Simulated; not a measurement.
# TiO2 (P4_2/mnm): settings compared, part 2 of 2

Earlier steps stand in the parts before.

## (4) Projected density of states, PBEsol

Input file input.yaml:

```yaml
crystal:
  lattice:
    - [4.5998373239, 0.0, 0.0]
    - [0.0, 4.5998373239, 0.0]
    - [0.0, 0.0, 2.95921356]
  atoms:
    - { symbol: Ti, position: [0.0, 0.0, 0.5] }
    - { symbol: Ti, position: [0.5, 0.5, 0.0] }
    - { symbol: O, position: [0.30432132, 0.30432132, 0.5] }
    - { symbol: O, position: [0.19567868, 0.80432132, 0.0] }
    - { symbol: O, position: [0.80432132, 0.19567868, 0.0] }
    - { symbol: O, position: [0.69567868, 0.69567868, 0.5] }
hamiltonian:
  xc: pbesol
  pseudopotentials: { kind: paw }
kpoints:
  mp_grid: { grid: [6, 6, 9] }
scf:
  occupations: { method: fermi_dirac, width: 0.05 }
  n_extra_bands: 15
output:
  forces: true
  stress: true
  eigenvalues: true
  dos: { projected: true, de: 0.05, nscf_kmesh: { grid: [9, 9, 14] } }
```

Potentials or basis: built-in PAW.

Launch:

```
$ dft run input.yaml --threads 2 --pin off --max-ram 5632MiB --backend cpu --events-out ev --progress --plain --runs-dir out
```

Standard output:

```text
Warning: RAYON_NUM_THREADS=2 ignored (pool sized by the plan → 2); use --threads N
scf.n_extra_bands = 15 over 24 filled bands (N_el = 48.0): the run solves 39 bands
Engine: dft, x86_64-unknown-linux-gnu
Pseudopotentials: kind: paw
Pseudopotential: Ti, paw, valence charge 12, recommended cutoff 420 eV (normal), Ti.paw
Pseudopotential: O, paw, valence charge 6, recommended cutoff 420 eV (normal), O.paw
Functional definition: PBEsol
  exchange = pbesol_x
  correlation = pbesol_c
Crystal: 6 atoms, lattice volume = 62.613 Å³
Basis set: ecut = 420 eV, 1217 PW (Γ), exchange–correlation on 64×64×40 points (8 copies of the dense FFT grid, shifted against one another)
Bands: 39, of which v1, the nominal top of the filled ones, is band 24 counted from 1 (23 counted from 0)
Symmetry: 16 space group operations
Space group: P42/mnm (ITA 136), of the structure as read, at distance tolerance 4.0e-5 Å
k-points: 50 of 324
[... 38 lines left out ...]
  E_ewald      = -3593.095214
  E_core_change = 0.419920  (= ΣΔE_core)
  E_smearing   = -0.000000  (= −TS)
  E_closure    = -0.000000  (closes the sum)
  Σ components = -7199.600161   (vs F -7199.600161, Δ=0.00e0)
--- Forces (eV/Å), atoms counted from 1 ---
  atom   1  Ti     0.00000000    -0.00000000     0.00000000
  atom   2  Ti     0.00000000     0.00000000     0.00000000
  atom   3  O      0.04880382     0.04880382     0.00000000
  atom   4  O     -0.04880382     0.04880382     0.00000000
  atom   5  O      0.04880382    -0.04880382     0.00000000
  atom   6  O     -0.04880382    -0.04880382     0.00000000
  max |Σ_I F_I| component: 0.00e0 eV/Å
--- Stress (GPa, compression-positive) ---
       -2.122697       0.000000       0.000000
        0.000000      -2.122697       0.000000
        0.000000       0.000000      -4.129342
  P = ⅓ Tr σ = -2.7916 GPa (-27.916 kbar)
--- Band table (eV; the first three rows and the last of 50) ---
  k-point 0: bands = ["-47.6394", "-47.6219", "-24.0714", "-24.0714", "-23.9039", "-23.9039", "-23.8670", "-23.8316", "-9.1599", "-7.9637", "-7.2183", "-7.2183", "3.1512", "3.5971", "3.9925", "5.1538", "5.1538", "6.3959", "6.3959", "6.9846", "8.2765", "8.5256", "8.5256", "8.9821", "10.8126", "11.0879", "11.3580", "11.4553", "11.4553", "13.3918", "13.5653", "15.6037", "15.6037", "16.5886", "16.6822", "20.3921", "20.3921", "23.2693", "24.4036"]
  k-point 1: bands = ["-47.6340", "-47.6176", "-24.0574", "-24.0574", "-23.9213", "-23.9013", "-23.9013", "-23.8888", "-9.0290", "-7.8895", "-7.2795", "-7.2795", "3.3326", "3.7337", "4.1356", "5.0027", "5.0027", "6.6078", "6.6586", "6.6586", "7.7571", "8.2735", "8.2735", "8.9202", "11.1220", "11.2126", "11.2763", "11.6166", "11.6166", "13.4646", "13.5780", "15.4112", "15.4112", "16.4202", "17.0491", "20.8997", "20.8997", "23.2992", "24.2665"]
  k-point 2: bands = ["-47.6202", "-47.6068", "-24.0562", "-24.0313", "-24.0207", "-24.0207", "-23.8961", "-23.8961", "-8.6794", "-7.7160", "-7.4340", "-7.4340", "3.8137", "4.0817", "4.5559", "4.8516", "4.8516", "5.8175", "6.7499", "7.0944", "7.0944", "7.6578", "7.6578", "8.6301", "11.1794", "11.4369", "11.6597", "11.9898", "11.9898", "13.1740", "13.9810", "15.1098", "15.1098", "15.8835", "18.0421", "22.0590", "22.0590", "23.4046", "23.7426"]
  k-point 49: bands = ["-47.5902", "-47.5902", "-24.2948", "-24.2948", "-23.9395", "-23.9395", "-23.9015", "-23.9015", "-7.8179", "-7.8179", "-7.5778", "-7.5778", "4.1870", "4.1870", "4.3703", "4.3703", "5.4391", "5.4391", "6.2879", "6.2879", "7.6417", "7.6417", "8.2698", "8.2698", "11.6040", "11.6040", "12.1408", "12.1408", "12.1526", "12.1526", "14.9365", "14.9365", "14.9899", "14.9899", "20.4331", "20.4331", "22.9381", "22.9381", "23.5268"]
```

dos.tsv:

```text
# E-E_F[eV]	g_bin_mean(E)[states/eV]	N(E)
# format = dft-dos/2
# fermi_ev = 9.873855
# fermi_mp_grid = 9 9 14
# fermi_mp_shift = 0 0 0
# nscf_kmesh_grid = 9 9 14
# nscf_kmesh_shift = 0 0 0
# g_bin_mean(E): the states in a bin one row spacing wide, centred on E, divided by that spacing. States that the method places at a single energy (under output.dos.method: tetrahedron, those of a tetrahedron whose four corners have one energy) are counted whole in the row whose bin holds that energy (on the edge of two bins, in the lower row). The sum of g_bin_mean over a run of rows, times the row spacing, is the number of states from half a spacing under the first of them to half a spacing over the last (a plain sum, not the trapezoid rule).
-58.013215	0.000000e0	0.000000e0
-57.963215	0.000000e0	0.000000e0
-57.913215	0.000000e0	0.000000e0
-57.863215	0.000000e0	0.000000e0
-57.813215	0.000000e0	0.000000e0
-57.763215	0.000000e0	0.000000e0
[... 1464 lines left out ...]
15.486785	0.000000e0	7.800000e1
15.536785	0.000000e0	7.800000e1
```

Wall time 7.4 s (2 threads of Intel Xeon Platinum 8488C (Sapphire Rapids), shared host); peak memory 0.43 GiB.

What came out:

```
Free energy            : -7199.6002 eV
Pressure               : -2.8 GPa
Largest force          : 0.069 eV/Å
Band gap on the k mesh : 1.83 eV, direct
```

Forces on the atoms (eV/Å):
```
Ti   0.000  0.000  0.000
Ti   0.000  0.000  0.000
O    0.049  0.049  0.000
O   -0.049  0.049  0.000
O    0.049 -0.049  0.000
O   -0.049 -0.049  0.000
```

Stress tensor (GPa, compression positive):
```
-2.12  0.00  0.00
 0.00 -2.12  0.00
 0.00  0.00 -4.13
```

States per cell in windows of 1 eV (zero at the valence-band top; states under -8 eV left out):
| from (eV) | total | O 2p | Ti 3d | O 2s | Ti 4s | Ti 3p | Ti 3s |
| --- | --- | --- | --- | --- | --- | --- | --- |
| -8.0 | 0.00 | 0.00 | 0.00 | 0.00 | 0.00 | 0.00 | 0.00 |
| -7.0 | 0.00 | 0.00 | 0.00 | 0.00 | 0.00 | 0.00 | 0.00 |
| -6.0 | 1.52 | 1.02 | 0.39 | 0.01 | 0.06 | 0.01 | 0.02 |
| -5.0 | 6.15 | 4.38 | 1.51 | 0.02 | 0.13 | 0.05 | 0.03 |
| -4.0 | 3.92 | 2.93 | 0.81 | 0.05 | 0.06 | 0.02 | 0.02 |
| -3.0 | 5.31 | 4.46 | 0.63 | 0.06 | 0.04 | 0.05 | 0.01 |
| -2.0 | 5.25 | 4.60 | 0.55 | 0.02 | 0.01 | 0.03 | 0.00 |
| -1.0 | 1.85 | 1.76 | 0.07 | 0.01 | 0.00 | 0.00 | 0.00 |
| 0.0 | 0.00 | 0.00 | 0.00 | 0.00 | 0.00 | 0.00 | 0.00 |
| 1.0 | 0.35 | 0.02 | 0.32 | 0.00 | 0.00 | 0.00 | 0.00 |
| 2.0 | 6.11 | 0.68 | 5.32 | 0.03 | 0.04 | 0.00 | 0.00 |
| 3.0 | 5.26 | 1.06 | 4.06 | 0.01 | 0.03 | 0.00 | 0.00 |
| 4.0 | 0.93 | 0.13 | 0.66 | 0.09 | 0.00 | 0.00 | 0.00 |
| 5.0 | 3.07 | 0.57 | 2.09 | 0.30 | 0.02 | 0.00 | 0.01 |
| 6.0 | 4.01 | 1.26 | 2.52 | 0.12 | 0.01 | 0.00 | 0.00 |
| 7.0 | 0.29 | 0.10 | 0.16 | 0.01 | 0.01 | 0.00 | 0.00 |

Caveat: odd divisions of the mesh miss points on the zone boundary, where band edges often lie, so the gap on the mesh can be too wide; the pressure holds a Pulay correction of +0.8 GPa for the finite cutoff; the PAW data sets come from PBE, with cores solved anew for the run's functional, which leaves a small shift of forces and pressure; the density of states is complete only up to the lowest level of the last band computed.

## (5) Projected density of states, RPBE

input.yaml: that of step 4 with these lines changed.

```diff
@@ -13,3 +13,3 @@
 hamiltonian:
-  xc: pbesol
+  xc: rpbe
   pseudopotentials: { kind: paw }
```

Potentials or basis: built-in PAW.

Launch:

```
$ dft run input.yaml --threads 2 --pin off --max-ram 5632MiB --backend cpu --events-out ev --progress --plain --runs-dir out
```

Standard output:

```text
Warning: RAYON_NUM_THREADS=2 ignored (pool sized by the plan → 2); use --threads N
scf.n_extra_bands = 15 over 24 filled bands (N_el = 48.0): the run solves 39 bands
Engine: dft, x86_64-unknown-linux-gnu
Pseudopotentials: kind: paw
Pseudopotential: Ti, paw, valence charge 12, recommended cutoff 420 eV (normal), Ti.paw
Pseudopotential: O, paw, valence charge 6, recommended cutoff 420 eV (normal), O.paw
Functional definition: RPBE
  parameter kappa = 0.804
  parameter beta = 0.06672455060314922
  exchange = rpbe_x(kappa = kappa, mu = beta*pi^2/3)
  correlation = pbe_c(beta = beta)
Crystal: 6 atoms, lattice volume = 62.613 Å³
Basis set: ecut = 420 eV, 1217 PW (Γ), exchange–correlation on 64×64×40 points (8 copies of the dense FFT grid, shifted against one another)
Bands: 39, of which v1, the nominal top of the filled ones, is band 24 counted from 1 (23 counted from 0)
Symmetry: 16 space group operations
Space group: P42/mnm (ITA 136), of the structure as read, at distance tolerance 4.0e-5 Å
k-points: 50 of 324
Non-local potential: Ti, projectors of the file, l = 0: 3, l = 1: 2, l = 2: 3, l = 3: 1
Non-local potential: O, projectors of the file, l = 0: 2, l = 1: 2, l = 2: 1
PAW form: soft (Blöchl's): semilocal exchange-correlation on the pseudo side does not see the compensation charge
PAW frozen core: Ti, regenerated for the run's functional, and the local potential with it (the file was generated under x = pbe(κ = 0.804, μ = 0.2195149727645171), c = pbe(β = 0.06672455060314922))
PAW frozen core: O, regenerated for the run's functional, and the local potential with it (the file was generated under x = pbe(κ = 0.804, μ = 0.2195149727645171), c = pbe(β = 0.06672455060314922))
PAW one-centre angular grid: Ti, 590 points (default); XC on 64 Gauss nodes
PAW one-centre angular grid: O, 110 points (default); XC on 64 Gauss nodes
Initial density: superposition of atomic densities (neutral atoms: chi_scale 0, normalization atom), corrected by the library's trained network
Initial wavefunctions: pseudopotential atomic-orbital guess
Functional: x = rpbe, c = pbe(β = 0.06672455060314922)
SCF iter   1: F=—  HF=-7292.790129 eV  |F-HF|=—  |Δ(HF+E_count)|=         —  Δρ=4.04e-3  dr2=7.59e-3  ethr=1.77e-3  ⟨swp⟩=5.8  Hψ=8350  notcnv=0  defer=60
preconditioner: auto → Resta (q_TF=auto, 2.610 Å⁻¹)  ε∞=4.7  [insulator: Δε(μ)=1.921 eV  Ē_g=13.725 eV  σ=0.050 eV  W_gap=1.00  n_scr=18 (ndim 8)  ℏωp=26.5 eV  f_vac=0.019  D(μ)=0.00/eV (n_scr^D=0)  ε∞_Penn≈4.7]
SCF iter   2: F=—  HF=-7292.790794 eV  |F-HF|=—  |Δ(HF+E_count)|=   6.65e-4  Δρ=2.38e-3  dr2=1.98e-3  ethr=1.58e-5  ⟨swp⟩=2.0  Hψ=2955  notcnv=0  defer=201
SCF iter   3: F=—  HF=-7292.791299 eV  |F-HF|=—  |Δ(HF+E_count)|=   5.05e-4  Δρ=1.37e-3  dr2=1.10e-3  ethr=4.12e-6  ⟨swp⟩=2.3  Hψ=2663  notcnv=0  defer=201
SCF iter   4: F=—  HF=-7292.791492 eV  |F-HF|=—  |Δ(HF+E_count)|=   1.94e-4  Δρ=2.59e-4  dr2=3.91e-5  ethr=2.29e-6  ⟨swp⟩=2.2  Hψ=2243  notcnv=0  defer=201
SCF iter   5: F=—  HF=-7292.791504 eV  |F-HF|=—  |Δ(HF+E_count)|=   1.15e-5  Δρ=8.55e-5  dr2=3.98e-6  ethr=8.15e-8  ⟨swp⟩=2.0  Hψ=2391  notcnv=0  defer=201
SCF iter   6: F=—  HF=-7292.791512 eV  |F-HF|=—  |Δ(HF+E_count)|=   8.75e-6  Δρ=1.68e-5  dr2=1.76e-7  ethr=8.30e-9  ⟨swp⟩=2.0  Hψ=2407  notcnv=0  defer=201
SCF iter   7: F=-7292.791513 eV  HF=-7292.791513 eV  |F-HF|=1.29e-8  |Δ(HF+E_count)|=   4.02e-7  Δρ=4.10e-6  dr2=8.71e-9  ethr=2.08e-10  ⟨swp⟩=8.7  Hψ=7754  notcnv=0
SCF 1 converged in 7 iterations: F = -7292.791513 eV  dr2 = 8.71e-9
NSCF: frozen V_eff on 120 k-points
SCF converged after 7 iterations
Free energy (F): -7292.791513 eV
Harris-Foulkes:  -7292.791513 eV  (|F-HF|=1.29e-8)
Internal energy: -7292.791513 eV  (E = F + TS)
E sigma→0 (E₀):  -7292.791513 eV
Fermi energy:    10.170811 eV
--- Per-component energies (eV) ---
  E_band       = -387.856094
  E_kinetic    = 1249.433154
  E_local      = -3087.459095  (includes V_loc(G=0)·N_el)
  E_nonlocal   = 190.881823
  E_hartree    = 1178.540398
  E_xc         = -495.101440
  E_vxc        = -625.383613  (∫ρ·V_xc dr)
  E_paw        = -2735.813043  (= ΣΔE_a)
  E_vpaw       = -472.417594  (= ΣTr[D̂ρ^β])
  E_aug_tail   = 0.010049  (compensation charges beyond the density's cutoff)
  E_ewald      = -3593.095214
  E_core_change = -0.188145  (= ΣΔE_core)
  E_smearing   = -0.000000  (= −TS)
  E_closure    = 0.000000  (closes the sum)
  Σ components = -7292.791513   (vs F -7292.791513, Δ=0.00e0)
--- Forces (eV/Å), atoms counted from 1 ---
  atom   1  Ti     0.00000000    -0.00000000     0.00000000
  atom   2  Ti     0.00000000     0.00000000     0.00000000
  atom   3  O     -0.01911691    -0.01911691     0.00000000
  atom   4  O      0.01911691    -0.01911691     0.00000000
  atom   5  O     -0.01911691     0.01911691     0.00000000
  atom   6  O      0.01911691     0.01911691     0.00000000
  max |Σ_I F_I| component: 0.00e0 eV/Å
--- Stress (GPa, compression-positive) ---
        9.426623       0.000000       0.000000
        0.000000       9.426623       0.000000
        0.000000       0.000000       9.180851
  P = ⅓ Tr σ = 9.3447 GPa (93.447 kbar)
--- Band table (eV; the first three rows and the last of 50) ---
  k-point 0: bands = ["-47.7845", "-47.7679", "-24.0300", "-24.0300", "-23.8667", "-23.8667", "-23.8217", "-23.7878", "-9.0296", "-7.8875", "-7.1629", "-7.1629", "3.5236", "3.9223", "4.4059", "5.4410", "5.4410", "6.7167", "6.7167", "7.2757", "8.5420", "8.7967", "8.7967", "9.2446", "11.1454", "11.4449", "11.6733", "11.7663", "11.7663", "13.6150", "13.8157", "15.8224", "15.8224", "16.8553", "17.3012", "21.0624", "21.0624", "24.0319", "25.0278"]
  k-point 1: bands = ["-47.7793", "-47.7638", "-24.0164", "-24.0164", "-23.8740", "-23.8644", "-23.8644", "-23.8428", "-8.9031", "-7.8160", "-7.2226", "-7.2226", "3.7013", "4.0556", "4.5464", "5.3046", "5.3046", "6.9123", "6.9666", "6.9666", "8.0441", "8.5523", "8.5523", "9.1842", "11.4414", "11.5564", "11.5964", "11.9228", "11.9228", "13.7171", "13.8008", "15.6385", "15.6385", "16.6681", "17.6870", "21.5570", "21.5570", "24.0599", "24.9025"]
  k-point 2: bands = ["-47.7662", "-47.7534", "-24.0039", "-23.9807", "-23.9807", "-23.9800", "-23.8596", "-23.8596", "-8.5658", "-7.6484", "-7.3734", "-7.3734", "4.1713", "4.3946", "4.9586", "5.1727", "5.1727", "6.1455", "7.0674", "7.3896", "7.3896", "7.9505", "7.9505", "8.9066", "11.5031", "11.7602", "11.9658", "12.2866", "12.2866", "13.4329", "14.2029", "15.3404", "15.3404", "16.1341", "18.6827", "22.7021", "22.7021", "24.1601", "24.3998"]
  k-point 49: bands = ["-47.7376", "-47.7376", "-24.2342", "-24.2342", "-23.9009", "-23.9009", "-23.8659", "-23.8659", "-7.7438", "-7.7438", "-7.5138", "-7.5138", "4.5781", "4.5781", "4.7298", "4.7298", "5.7361", "5.7361", "6.5746", "6.5746", "7.9328", "7.9328", "8.5427", "8.5427", "11.9195", "11.9195", "12.4513", "12.4513", "12.4561", "12.4561", "15.1634", "15.1634", "15.2036", "15.2036", "21.1995", "21.1995", "23.5484", "23.5484", "24.2589"]
```

It took 8.1 s on 2 threads of Intel Xeon Platinum 8488C (Sapphire Rapids), shared host; peak memory 0.43 GiB.

What came out:

```
Free energy            : -7292.7915 eV
Pressure               : 9.3 GPa
Largest force          : 0.027 eV/Å
Band gap on the k mesh : 1.90 eV, direct
```

Forces on the atoms (eV/Å):
```
Ti   0.000  0.000  0.000
Ti   0.000  0.000  0.000
O   -0.019 -0.019  0.000
O    0.019 -0.019  0.000
O   -0.019  0.019  0.000
O    0.019  0.019  0.000
```

Stress tensor (GPa, compression positive):
```
9.43 0.00 0.00
0.00 9.43 0.00
0.00 0.00 9.18
```

Levels at points of the mesh, in eV from the valence-band top:
```csv
k point,band 20,band 21,band 22,band 23,band 24,band 25,band 26,band 27,band 28,band 29
"(0.00, 0.00, 0.00)",-1.97,-0.70,-0.45,-0.45,0.00,1.90,2.20,2.43,2.52,2.52
"(0.00, -0.50, 0.00)",-3.03,-1.63,-1.63,-0.74,-0.74,2.57,2.57,3.04,3.04,3.58
"(-0.50, -0.50, 0.00)",-2.16,-1.30,-1.30,-1.06,-1.06,1.94,1.94,2.54,2.54,3.84
```

States per cell in windows of 0.5 eV (zero at the valence-band top; states under -8 eV left out):
| from (eV) | total | O 2p | Ti 3d | O 2s | Ti 4s | Ti 3p | Ti 3s |
| --- | --- | --- | --- | --- | --- | --- | --- |
| -8.0 | 0.00 | 0.00 | 0.00 | 0.00 | 0.00 | 0.00 | 0.00 |
| -7.5 | 0.00 | 0.00 | 0.00 | 0.00 | 0.00 | 0.00 | 0.00 |
| -7.0 | 0.00 | 0.00 | 0.00 | 0.00 | 0.00 | 0.00 | 0.00 |
| -6.5 | 0.00 | 0.00 | 0.00 | 0.00 | 0.00 | 0.00 | 0.00 |
| -6.0 | 0.04 | 0.03 | 0.01 | 0.00 | 0.00 | 0.00 | 0.00 |
| -5.5 | 0.84 | 0.56 | 0.22 | 0.01 | 0.03 | 0.00 | 0.02 |
| -5.0 | 2.73 | 1.92 | 0.66 | 0.01 | 0.08 | 0.02 | 0.02 |
| -4.5 | 3.63 | 2.62 | 0.89 | 0.01 | 0.06 | 0.03 | 0.01 |
| -4.0 | 2.01 | 1.42 | 0.53 | 0.02 | 0.03 | 0.01 | 0.01 |
| -3.5 | 1.85 | 1.44 | 0.32 | 0.03 | 0.03 | 0.01 | 0.01 |
| -3.0 | 2.47 | 2.03 | 0.33 | 0.03 | 0.03 | 0.02 | 0.01 |
| -2.5 | 2.70 | 2.31 | 0.30 | 0.02 | 0.01 | 0.03 | 0.01 |
| -2.0 | 2.94 | 2.51 | 0.36 | 0.02 | 0.01 | 0.02 | 0.00 |
| -1.5 | 2.53 | 2.26 | 0.23 | 0.01 | 0.01 | 0.01 | 0.00 |
| -1.0 | 1.89 | 1.79 | 0.08 | 0.01 | 0.00 | 0.00 | 0.00 |
| -0.5 | 0.35 | 0.34 | 0.01 | 0.00 | 0.00 | 0.00 | 0.00 |
| 0.0 | 0.00 | 0.00 | 0.00 | 0.00 | 0.00 | 0.00 | 0.00 |
| 0.5 | 0.00 | 0.00 | 0.00 | 0.00 | 0.00 | 0.00 | 0.00 |
| 1.0 | 0.00 | 0.00 | 0.00 | 0.00 | 0.00 | 0.00 | 0.00 |
| 1.5 | 0.02 | 0.00 | 0.02 | 0.00 | 0.00 | 0.00 | 0.00 |
| 2.0 | 2.08 | 0.15 | 1.89 | 0.01 | 0.01 | 0.00 | 0.00 |
| 2.5 | 3.59 | 0.41 | 3.11 | 0.02 | 0.02 | 0.00 | 0.00 |
| 3.0 | 3.70 | 0.55 | 3.08 | 0.01 | 0.02 | 0.00 | 0.00 |
| 3.5 | 2.26 | 0.58 | 1.60 | 0.00 | 0.01 | 0.00 | 0.00 |
| 4.0 | 0.35 | 0.10 | 0.24 | 0.00 | 0.00 | 0.00 | 0.00 |
| 4.5 | 0.60 | 0.05 | 0.44 | 0.08 | 0.00 | 0.00 | 0.00 |
| 5.0 | 1.57 | 0.24 | 1.10 | 0.17 | 0.01 | 0.00 | 0.00 |
| 5.5 | 1.48 | 0.32 | 0.98 | 0.12 | 0.01 | 0.00 | 0.00 |
| 6.0 | 2.41 | 0.72 | 1.54 | 0.09 | 0.01 | 0.00 | 0.00 |
| 6.5 | 1.62 | 0.55 | 1.00 | 0.03 | 0.00 | 0.00 | 0.00 |
| 7.0 | 0.31 | 0.11 | 0.19 | 0.00 | 0.00 | 0.00 | 0.00 |
| 7.5 | 0.01 | 0.00 | 0.00 | 0.00 | 0.00 | 0.00 | 0.00 |

Caveat: odd divisions of the mesh miss points on the zone boundary, where band edges often lie, so the gap on the mesh can be too wide; the pressure holds a Pulay correction of +0.6 GPa for the finite cutoff; the PAW data sets come from PBE, with cores solved anew for the run's functional, which leaves a small shift of forces and pressure; the density of states is complete only up to the lowest level of the last band computed.

## (6) Overview

| level | gap on the mesh (eV) | pressure (GPa) | largest force (eV/Å) |
| --- | --- | --- | --- |
| LDA | 1.78 | -9.0 | 0.13 |
| PBE | 1.87 | 4.2 | - |
| PBEsol | 1.83 | -2.8 | 0.07 |
| RPBE | 1.90 | 9.3 | 0.03 |

Alike in all rows: task projected density of states; potentials or basis built-in PAW; no spin polarisation; cell as given; k mesh 6 × 6 × 9; cutoff (eV) 420; smearing fermi-dirac 0.05 eV.

On the cell as given the gap runs from 1.78 eV (LDA) to 1.90 eV (RPBE). The pressure there spans -9.0 GPa (LDA) to 9.3 GPa (RPBE); a positive pressure means that this level wants a larger cell, a negative one a smaller.

Caveats: odd divisions of the mesh miss points on the zone boundary, where band edges often lie, so the gap on the mesh can be too wide; the density of states is complete only up to the lowest level of the last band computed; the PAW data sets come from PBE, with cores solved anew for the run's functional, which leaves a small shift of forces and pressure (some runs).

Total energies depend on the potentials used, so only differences within one code and one set of settings carry meaning.

## (7) Comparison with measurements

Step 2. The gap isn't set beside the measured one, since this odd mesh misses points on the zone boundary.

Step 3. The gap isn't set beside the measured one, since this odd mesh misses points on the zone boundary.

Step 4. The gap isn't set beside the measured one, since this odd mesh misses points on the zone boundary.

Step 5. The gap isn't set beside the measured one, since this odd mesh misses points on the zone boundary.
